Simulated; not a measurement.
Space group P4/mmm (No. 123). a = 2.863 Å, b = 2.863 Å, c = 3.874 Å, α = 90.00°, β = 90.00°, γ = 90.00°
```tsv
atom	site	symmetry	x	y	z
Nb	1a	4/mmm	0.0000	0.0000	0.0000
Rh	1d	4/mmm	0.5000	0.5000	0.5000
```

Equation of state of this NbRh structure (not necessarily the ground state), with shape and atoms relaxed at each volume where symmetry leaves them free. It has no gap at any of these volumes. Method: DFT PBE, scalar-relativistic, plane waves, PAW.

Cutoff 420 eV; k points 14×14×12 on the computed 2-atom cell (Γ-centred); Gaussian smearing, width 0.10 eV; no spin polarisation.

| V (Å³/atom) | E − E(largest V) (meV/atom) | P (GPa) |
| --- | --- | --- |
| 13.971 | 103.94 | 37.14 |
| 14.447 | 11.53 | 25.44 |
| 14.923 | -48.80 | 15.53 |
| 15.399 | -81.95 | 7.11 |
| 15.876 | -92.07 | -0.04 |
| 16.352 | -82.62 | -6.12 |
| 16.828 | -56.48 | -11.28 |
| 17.463 | 0.00 | -16.97 |

**Question.** Fit a third-order Birch–Murnaghan equation to E(V).

**Answer.** V0 = 15.87 Å³/atom, B0 = 219 GPa, B0' = 4.4.

Wall times with 2 atoms in the input, where recorded: PBE fixed-volume relaxation (7 runs), 34 to 38 s each; PBE cell relaxation, 47 s. They ran on one thread of Arm Neoverse V1. This isn't a like-for-like benchmark. The hosts were shared with other jobs. The program was a development build.
